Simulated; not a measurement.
A plane-wave DFT run (scalar-relativistic PAW potentials unless the input names others): input and command.

```yaml
crystal:
  lattice:
    - [2.9664296394, -3.4783879297, 0.0]
    - [2.9664296394, 3.4783879297, 0.0]
    - [0.0, 0.0, 5.8781768394]
  atoms:
    - { symbol: Hg, position: [0.3319444959, 0.6680555041, 0.75] }
    - { symbol: Hg, position: [0.6680555041, 0.3319444959, 0.25] }
    - { symbol: Te, position: [0.7707545029, 0.2292454971, 0.75] }
    - { symbol: Te, position: [0.2292454971, 0.7707545029, 0.25] }
basis:
  ecutwfc: 420
kpoints:
  mp_grid: { grid: [12, 12, 10] }
hamiltonian:
  xc: pbe
scf:
  occupations: { method: fermi_dirac, width: 0.3 }
  n_extra_bands: 0
  max_iter: 100
output:
  forces: true
  eigenvalues: true
  stress: true
```

```bash
dft run input.yaml --threads 1 --pin off --max-ram 2560MiB --backend cpu --events-out ev --progress --plain --runs-dir out
```

Q: What is wrong with this input?

A: The program refuses it, because of too few bands (scf.n_extra_bands: not typed → 0). Also changed, but not at fault: scf.occupations: {"method": "gaussian", "width": 0.15} → {"method": "fermi_dirac", "width": 0.3}. With the sound run's settings it is accepted.

Abridged log:
```
Error: inconsistent input (scf.n_extra_bands, scf.occupations.method): n_bands = 36 leaves no empty band above the 36 bands per channel that the deck's 72 electrons occupy, and the occupations search for the Fermi level (a smearing at a finite width, or tetrahedra): a level found among occupied bands alone can fill a metal as an insulator; raise scf.n_extra_bands until at least 37 bands are solved (omitted, it auto-derives to 48) (see scf.n_extra_bands in the input reference)
```